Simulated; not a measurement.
Molecular dynamics on a 2×2×1 supercell (32 atoms) of CaTiN₂ (Pmmn), relaxed with r2SCAN. Forces come from r2SCAN: a Langevin thermostat at fixed volume, 100 K, steps of 2 fs. Computed, non-magnetic; the trajectory is short and the cell small, so nothing here is a converged average.

```yaml
crystal:
  lattice:
    - [7.2738186893, 0.0, 0.0]
    - [0.0, 7.8042315419, 0.0]
    - [0.0, 0.0, 7.5297424163]
  atoms:
    - { symbol: Ca, position: [0.0, 0.25, 0.8497053041] }
    - { symbol: Ca, position: [0.25, 0.0, 0.1502946959] }
    - { symbol: Ti, position: [0.0, 0.25, 0.4074256552] }
    - { symbol: Ti, position: [0.25, 0.0, 0.5925743448] }
    - { symbol: "N", position: [0.25, 0.25, 0.5242280031] }
    - { symbol: "N", position: [0.0, 0.0, 0.4757719969] }
    - { symbol: "N", position: [0.0, 0.25, 0.1638181589] }
    - { symbol: "N", position: [0.25, 0.0, 0.8361818411] }
    - { symbol: Ca, position: [0.0, 0.75, 0.8497053041] }
    - { symbol: Ca, position: [0.25, 0.5, 0.1502946959] }
    - { symbol: Ti, position: [0.0, 0.75, 0.4074256552] }
    - { symbol: Ti, position: [0.25, 0.5, 0.5925743448] }
    - { symbol: "N", position: [0.25, 0.75, 0.5242280031] }
    - { symbol: "N", position: [0.0, 0.5, 0.4757719969] }
    - { symbol: "N", position: [0.0, 0.75, 0.1638181589] }
    - { symbol: "N", position: [0.25, 0.5, 0.8361818411] }
    - { symbol: Ca, position: [0.5, 0.25, 0.8497053041] }
    - { symbol: Ca, position: [0.75, 0.0, 0.1502946959] }
    - { symbol: Ti, position: [0.5, 0.25, 0.4074256552] }
    - { symbol: Ti, position: [0.75, 0.0, 0.5925743448] }
    - { symbol: "N", position: [0.75, 0.25, 0.5242280031] }
    - { symbol: "N", position: [0.5, 0.0, 0.4757719969] }
    - { symbol: "N", position: [0.5, 0.25, 0.1638181589] }
    - { symbol: "N", position: [0.75, 0.0, 0.8361818411] }
    - { symbol: Ca, position: [0.5, 0.75, 0.8497053041] }
    - { symbol: Ca, position: [0.75, 0.5, 0.1502946959] }
    - { symbol: Ti, position: [0.5, 0.75, 0.4074256552] }
    - { symbol: Ti, position: [0.75, 0.5, 0.5925743448] }
    - { symbol: "N", position: [0.75, 0.75, 0.5242280031] }
    - { symbol: "N", position: [0.5, 0.5, 0.4757719969] }
    - { symbol: "N", position: [0.5, 0.75, 0.1638181589] }
    - { symbol: "N", position: [0.75, 0.5, 0.8361818411] }
kpoints:
  mp_grid: { grid: [2, 2, 2] }
hamiltonian:
  xc: r2scan
scf:
  occupations: { method: fermi_dirac, width: 0.02 }
md:
  ensemble: nvt_langevin
  temperature: 100
  timestep: 2.0
  n_steps: 20
  initial_velocities: maxwell_boltzmann
  seed: 1188
```

Command: `dft run input.yaml --threads 4 --pin off --max-ram 4608MiB --backend cpu --events-out ev --progress --plain --runs-dir out`. It ended after 7.6 min on 4 threads of Arm Neoverse N1 (shared host), load about 0.9 per core; peak host memory 3.1 GiB.

```
step  t (fs)  T (K)  free energy F from step 0 (meV/atom)  kinetic energy (meV/atom)  largest force (eV/Å)
   0       0     97                                   0.0                       12.5                  0.03
   1       2     98                                   0.4                       12.6                  0.33
   2       4     94                                   1.4                       12.1                  0.62
   3       6     84                                   2.7                       10.8                  0.87
   4       8     75                                   4.2                        9.7                  1.03
   5      10     63                                   5.4                        8.1                  1.11
   6      12     57                                   6.2                        7.4                  1.10
   7      14     54                                   6.8                        7.0                  1.03
   8      16     56                                   7.1                        7.2                  0.93
   9      18     58                                   7.4                        7.5                  1.01
  10      20     59                                   7.8                        7.6                  1.17
  11      22     56                                   8.3                        7.3                  1.32
```

The temperature starts at 97 K, is lowest at step 7 (54 K, 14 fs) and ends at 56 K. The thermostat hasn't had time to restore it. The atoms start on their lattice sites with kinetic energy alone, so much of it first passes into potential energy. By the last step the atoms have moved 0.04 Å in the root mean square, the drift of the whole cell taken out, 0.08 Å at most. The job's limit cut the run after 11 of 20 steps.

Positions (Å) and forces (eV/Å) at step 11:
```
Ca  -0.032   1.945   6.413     0.180   0.005  -0.377
Ca   1.843   0.024   1.109     0.037  -0.126   0.096
Ti   0.024   1.927   3.030    -0.723   0.266   1.077
Ti   1.825  -0.048   4.465    -0.364   0.629   0.176
N    1.780   1.949   3.961     0.278  -0.026  -0.005
N    0.003  -0.018   3.566    -0.250   0.289  -0.311
N   -0.007   1.932   1.207     0.158   0.022   0.098
N    1.778  -0.012   6.302     0.227   0.067  -0.052
Ca  -0.044   5.873   6.415     0.195  -0.169  -0.161
Ca   1.850   3.902   1.157    -0.029   0.122  -0.308
Ti   0.011   5.839   3.055    -0.344  -0.051   0.408
Ti   1.816   3.894   4.465    -0.360   0.401   0.179
N    1.799   5.847   3.965     0.161  -0.083  -0.243
N   -0.030   3.902   3.618     0.328  -0.149  -0.384
N   -0.005   5.829   1.230     0.022   0.088   0.136
N    1.832   3.937   6.293     0.136  -0.298   0.150
Ca   3.630   1.985   6.353     0.011  -0.162   0.412
Ca   5.488  -0.056   1.122    -0.188   0.220  -0.013
Ti   3.608   1.977   3.114     0.677  -0.354  -0.734
Ti   5.459   0.002   4.441    -0.126   0.088   0.176
N    5.429   1.987   3.960     0.217  -0.446   0.035
N    3.614   0.009   3.609     0.138  -0.114  -0.113
N    3.677   1.972   1.271    -0.282  -0.070  -0.252
N    5.465  -0.026   6.266    -0.025   0.229   0.423
Ca   3.632   5.858   6.419     0.011  -0.061  -0.181
Ca   5.452   3.828   1.157    -0.010   0.197   0.005
Ti   3.638   5.851   3.065    -0.084   0.162   0.258
Ti   5.468   3.931   4.495    -0.188  -0.203  -0.309
N    5.436   5.852   4.004     0.134   0.258  -0.526
N    3.610   3.937   3.551     0.070  -0.479   0.248
N    3.611   5.848   1.231     0.137   0.145   0.135
N    5.481   3.976   6.329    -0.145  -0.396  -0.041
```
